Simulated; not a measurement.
**Y2C: the effect of functional**

Y2C:

```
Y C
1.0
     1.81242    1.04640    5.98800
    -1.81242    1.04640    5.98800
     0.00000   -2.09280    5.98800
Y C
2 1
Direct
  0.74207 0.74207 0.74207
  0.25793 0.25793 0.25793
  0.00000 0.00000 0.00000
```

Alike in all runs:

| Property | Result |
| --- | --- |
| Program | unnamed code |
| Task | projected density of states |
| Potentials or basis | built-in PAW |
| k mesh | 5 × 5 × 5 |
| Occupations | fermi-dirac, width 0.05 eV |
| Spin | no spin polarisation |

```csv
functional,cutoff,pressure (GPa),largest force (eV/Å)
LDA,420 eV (not typed: the program's choice for these potentials),?,?
PBEsol,420 eV (not typed: the program's choice for these potentials),-3.0,0.56
r2SCAN,500 eV (not typed: the program's choice for these potentials),0.2,0.36
HSE06,420 eV (not typed: the program's choice for these potentials),0.1,0.35
PBE0,420 eV (not typed: the program's choice for these potentials),0.3,0.27
r2SCAN0,500 eV (not typed: the program's choice for these potentials),0.7,0.29
```

What does the run with functional LDA give?

Pressure -5.3 GPa; largest force 0.71 eV/Å.

Caveats: some runs use coarse meshes; the PAW data sets come from PBE, with cores solved anew for the run's functional, which leaves a small shift of forces and pressure; the thresholds are loose for stress (some runs); odd divisions of the mesh miss points on the zone boundary, where band edges often lie, so the gap on the mesh can be too wide (some runs).

Run times: 6 timed runs behind this (inputs of 3 atoms) took 1.9 to 54 s of wall time each (median 15 s), on 2 threads of Arm Neoverse V2. Launch command: `dft run input.yaml --threads 2 --pin off --max-ram 5632MiB --backend cpu --events-out ev --progress --plain --runs-dir out`. The hosts were shared, and the program was a development build.
